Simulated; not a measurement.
**InGaAs2 (P-4m2), generalised stacking fault**

All numbers below come from DFT r2SCAN, scalar-relativistic, plane waves, PAW. Settings: plane waves to 500 eV, k-mesh 8×8×3 (Γ-centred), Gaussian smearing 0.03 eV. No spin polarisation. Energies are free energies at this smearing, counted from the undisturbed cell; pressure is positive in compression.

Reference structure (relaxed at this level; it needn't be the usual structure):

```
CELL_PARAMETERS angstrom
-4.15328 0.00000 0.00000
0.00000 -4.15328 0.00000
0.00000 0.00000 11.84461
ATOMIC_POSITIONS crystal
In 0.00000 0.00000 0.06745
In 0.00000 0.00000 0.56745
Ga 0.50000 0.50000 0.81745
Ga 0.50000 0.50000 0.31745
As 0.50000 0.00000 0.20239
As 0.50000 0.00000 0.70239
As 0.00000 0.50000 0.93251
As 0.00000 0.50000 0.43251
```

The cut lies on the cell's a–b face, a (0 0 1) plane (indices in the standard cell, whose axes needn't be the Cartesian ones shown) of area 17.25 Å², between layers 1.60 Å apart. Vector c is tilted by f times 1·a + 0·b (length 4.153 Å) with the atoms' Cartesian places fixed: one unrelaxed fault a cell.

```
     f  γ (mJ/m²) shear traction, the slope of γ along the slip (GPa) gap on the mesh (eV)
0.0000          0                                                  0.0                  0.30
0.1000         91                                                  4.5                  0.23
0.2000        394                                                 10.1                  0.01
0.3000        919                                                 14.6                  0.00
0.4000       1493                                                 10.8                  0.00
0.5000       1741                                                  0.0                  0.00
```

By symmetry 0.6000 repeats 0.4000, 0.8000 repeats 0.2000, 0.7000 repeats 0.3000, 0.9000 repeats 0.1000 in energy, with the opposite slope along the path.

Cost: 6 runs of about 10 core-minutes in all, on Intel Xeon Platinum 8488C (Sapphire Rapids) (shared hosts).